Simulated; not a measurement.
# Two inputs for AlH3

Cell: a COD entry, its atoms then relaxed with PBE in this cell.

```cif
data_AlH3
_symmetry_space_group_name_H-M 'Pnnm'
_symmetry_Int_Tables_number 58
_cell_length_a 5.3806
_cell_length_b 7.3555
_cell_length_c 5.7751
_cell_angle_alpha 90.000
_cell_angle_beta 90.000
_cell_angle_gamma 90.000
loop_
_atom_site_label
_atom_site_type_symbol
_atom_site_symmetry_multiplicity
_atom_site_Wyckoff_symbol
_atom_site_fract_x
_atom_site_fract_y
_atom_site_fract_z
Al1 Al 2 b 0.0000 0.0000 0.5000
Al3 Al 4 g 0.7889 0.0865 0.0000
H7 H 2 d 0.0000 0.5000 0.5000
H9 H 8 h 0.7966 0.0861 0.2988
H17 H 4 g 0.1009 0.1394 0.0000
H21 H 4 g 0.6787 0.3025 0.0000
```

One atom of each set is listed.

Reference run. The numbers come from a DFT calculation (PBE, plane waves and PAW, scalar-relativistic, 420 eV cutoff, Γ-centred 5×4×5 k-points, Fermi–Dirac smearing 0.02 eV).

Task: The input is changed as follows: `kpoints.mp_grid.grid`: [5, 4, 5] → [1, 1, 1]; `scf.max_iter`: not typed → 80. What happens to V_zz (10²¹ V/m²) and η?

Result: 

```tsv
site	V_zz reference	η reference	V_zz changed	η changed
Al1	0.95	0.06	-0.69	0.53
Al3	-0.75	0.70	1.31	0.66
H7	1.70	0.00	1.71	0.00
H9	1.17	0.23	1.14	0.25
H17	-0.61	0.80	-0.62	0.74
H21	1.48	0.02	1.46	0.04
```

The largest change of V_zz along a kept axis is on H9, from 1.17 to 1.14. The whole tensor moves most on Al3, by 1.53 along its most changed direction. In per cent, |V_zz| changes by -2 to +3 on H (all sites that start above 0.5, bar those whose gradient vanishes or changes sign or whose main axis turns by over 40°). On Al1, Al3 the largest principal value lies along another axis in the second run, so the two V_zz can't be compared directly. At these positions, which the reference run relaxed to, the changed run has forces up to 0.7 eV/Å, so its atoms aren't at their own equilibrium. The changed input holds the Γ point alone as its k-mesh, so its numbers aren't properties of the crystal.

Time and hardware: of two timed runs behind this (inputs of 24 atoms), the shorter took 2.1 s of wall time and the longer 38 s, on one thread of Intel Xeon Platinum 8488C (Sapphire Rapids). Launch command: `dft run input.yaml --threads 1 --pin off --max-ram 3072MiB --backend cpu --events-out ev --progress --plain --runs-dir out`. The hosts were shared with other jobs. The program was a development build.
